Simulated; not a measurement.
SrTl, DFT, PBEsol, all-electron LAPW, scalar-relativistic, run on 1 thread of Arm Neoverse V1 on a shared host.

The cell is the one relaxed in the Materials Project (mp-2434), not relaxed further here; entries there can be hypothetical.

Command: `dft run input.yaml --threads 1 --pin off --max-ram 2048MiB --backend cpu --events-out ev --progress --plain --runs-dir out`

```yaml
crystal:
  lattice:
    - [4.06285299, 0.0, 0.0]
    - [0.0, 4.06285299, 0.0]
    - [0.0, 0.0, 4.06285299]
  atoms:
    - { symbol: Sr, position: [0.0, 0.0, 0.0] }
    - { symbol: Tl, position: [0.5, 0.5, 0.5] }
kpoints:
  mp_grid: { grid: [10, 10, 10] }
scf:
  occupations: { method: fermi_dirac, width: 0.05 }
hamiltonian:
  xc: pbesol
  pseudopotentials:
    kind: all_electron
    lapw: { basis_error: 0.00025, muffin_tin_radii: { Tl: 1.267, Sr: 1.267 } }
output:
  forces: true
  stress: true
  eigenvalues: true
```

(1) How large is the problem that the program sets up?

(2) About how long does it take, and how much memory does it use?

## Answers

(1) 56 irreducible k-points, 1189 plane waves at Γ, 44 bands.

(2) 57 s of wall time for 9 SCF iterations, with a peak of 0.62 GiB. Times on shared machines scatter by tens of per cent.
